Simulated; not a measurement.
## TiS under changes of volume

One of the cells (14.870 Å³/atom); the others are scaled copies at fixed shape and fractional positions:

```xyz
2
Lattice="3.2672 0.0000 0.0000 -1.6336 2.8295 0.0000 0.0000 0.0000 3.2171" Properties=species:S:1:pos:R:3 pbc="T T T"
Ti    1.6336    0.9432    0.0000
S     0.0000    0.0000    1.6085
```

The cell comes from a database or a generator and needn't be the stable form of this composition.

```yaml
Program: an electronic-structure code
Functional: RPBE
Dispersion: D4
Potentials_or_basis: all-electron LAPW, inner shells corrected to Dirac's equation
Cutoff: 244 eV (chosen from the basis error)
Basis_error_allowed: 0.001 eV/atom
k_mesh: 9 × 9 × 8
Occupations: fermi-dirac, width 0.05 eV
Spin: no spin polarisation
Hubbard_terms: Ti d U = 2 eV
```

```csv
volume (Å³/atom),energy over the lowest point (meV/atom),pressure (GPa)
13.978,6.30,5.1
14.275,?,?
14.572,0.00,-1.5
14.870,5.34,-4.2
15.167,15.54,-6.7
15.465,30.07,-8.9
15.762,48.46,-10.9
```

Task: What does the run at 14.275 Å³/atom give?

Result: Energy over the lowest point 0.10 meV/atom; pressure 1.6 GPa.

Worked out: A Birch-Murnaghan fit of order 3 (a polynomial in V^(-2/3)) to the other rows has its minimum at 14.43 Å³/atom with B0 = V·E''(V) = 150 GPa and B' = 4.5 at fixed shape and positions, which overstates the stiffness. It gives 0.11 meV/atom at 14.275 Å³/atom, against the run's 0.10, and -dE/dV = 1.6 GPa, against 1.6.

Energies are extrapolated to zero smearing.

Caveats: U is the effective U less J, on atomic orbitals that reach past the spheres; U without spin polarisation on a metal has little footing; pairwise dispersion overbinds metals, which lowers pressure and volume.

Time and hardware: 7 timed runs behind this (RPBE+D4+U single point; inputs of 2 atoms) took 13 to 16 s of wall time each (median 13 s), on one thread of Intel Xeon Platinum 8488C (Sapphire Rapids). Launch command: `dft run input.yaml --threads 1 --pin off --max-ram 2560MiB --backend cpu --events-out ev --progress --plain --runs-dir out`. The hosts were shared, so the times are rough. The program was a development build.
